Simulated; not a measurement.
## MnRh: the effect of functional

MnRh:

```
Rh Mn
1.0
     3.10370    0.00000    0.00000
     0.00000    3.10370    0.00000
     0.00000    0.00000    3.10370
Rh Mn
1 1
Direct
  0.50000 0.50000 0.50000
  0.00000 0.00000 0.00000
```

The cell isn't the ideal one: volume scaled by 1.06.

Alike in all runs:

| Property | Result |
| --- | --- |
| Program | unnamed code |
| Task | single point |
| Potentials or basis | built-in PAW |
| k mesh | 9 × 9 × 9 |
| Occupations | fermi-dirac, width 0.05 eV |
| Spin | collinear spin, ferromagnetic start |
| Starting moments | [0.6, 4.0] μB |

| functional | cutoff | pressure (GPa) | moment (μB) |
| --- | --- | --- | --- |
| LDA | 420 eV (not typed: the program's choice for these potentials) | ? | ? |
| PBEsol | 420 eV (not typed: the program's choice for these potentials) | -18.1 | 4.10 |
| r2SCAN | 500 eV (not typed: the program's choice for these potentials) | -11.5 | 4.27 |

Question: What does the run with functional LDA give?

Answer: Pressure -23.7 GPa; moment 4.10 μB.

Caveats: the PAW data sets come from PBE, with cores solved anew for the run's functional, which leaves a small shift of forces and pressure; the magnetic or orbital state may not be the lowest (some runs).

Runs at the PBE level aren't shown here.

Wall time of the runs with 2 atoms in the input: LDA single point, 3.8 s; PBEsol single point, 5.8 s; r2SCAN single point, 7.9 s. They ran on one thread of Intel Xeon at 2.3 GHz. The times give a sense of scale, and aren't a controlled comparison. The hosts were shared, and the program was a development build.
